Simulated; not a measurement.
## Quadrupolar parameters in Ge3N4

The cell is a Materials Project structure (computed, not necessarily an observed phase), atoms as given.

Space group P31c (No. 159); a = 8.2234, c = 5.9460 Å, γ = 120.00°.

| site | Wyckoff | site symmetry | x | y | z |
| --- | --- | --- | --- | --- | --- |
| Ge1 | 6c | 1 | 0.1676 | 0.2534 | 0.0237 |
| Ge2 | 6c | 1 | 0.4886 | 0.5710 | 0.7269 |
| N13 | 6c | 1 | 0.6801 | 0.9968 | 0.7702 |
| N15 | 6c | 1 | 0.6116 | 0.6564 | 0.9992 |
| N20 | 2a | 3.. | 0.0000 | 0.0000 | 0.0244 |
| N26 | 2b | 3.. | 0.6667 | 0.3333 | 0.1655 |

One atom of each set is listed.

Method: Kohn–Sham DFT, r2SCAN, plane waves and PAW, scalar-relativistic, 500 eV cutoff, Γ-centred 4×4×5 k-points, Fermi–Dirac smearing 0.02 eV.

Conventions: |V_zz| ≥ |V_yy| ≥ |V_xx|, η = (V_xx − V_yy)/V_zz, C_Q = eQV_zz/h.

Ge-73: I = 9/2, Q = -196.0 mb; 14N: I = 1, Q = 20.44 mb. Q values from Pyykkö, Mol. Phys. 116, 1328 (2018).

```
site  atoms                             first shell  V_zz (10²¹ V/m²)     η  C_Q (MHz)
 Ge1      6                      4 N at 1.83–1.85 Å              2.53  0.90      -12.0
 Ge2      6  4 N at 1.84–1.85 Å; also 1 N at 3.05 Å             -3.68  0.92       17.4
 N13      6                     3 Ge at 1.83–1.85 Å             -7.51  0.08      -3.71
 N15      6                     3 Ge at 1.84–1.85 Å             -7.76  0.09      -3.84
 N20      2                          3 Ge at 1.84 Å             -8.68  0.00      -4.29
 N26      2                          3 Ge at 1.84 Å             -6.84  0.00      -3.38
```

An axis of threefold or higher order runs through N20 and N26, so V_zz lies along it and η is zero. At N13 and N15 V_zz stands upright on the plane through its three neighbours (within 3°) in each case.

The run behind this (28 atoms in its input) needed 2.9 min of wall time on one thread of Intel Xeon Platinum 8259CL (Skylake/Cascade Lake). Command: `dft run input.yaml --threads 1 --pin off --max-ram 2560MiB --backend cpu --events-out ev --progress --plain --runs-dir out`. The host was shared with other jobs. The program was a development build.
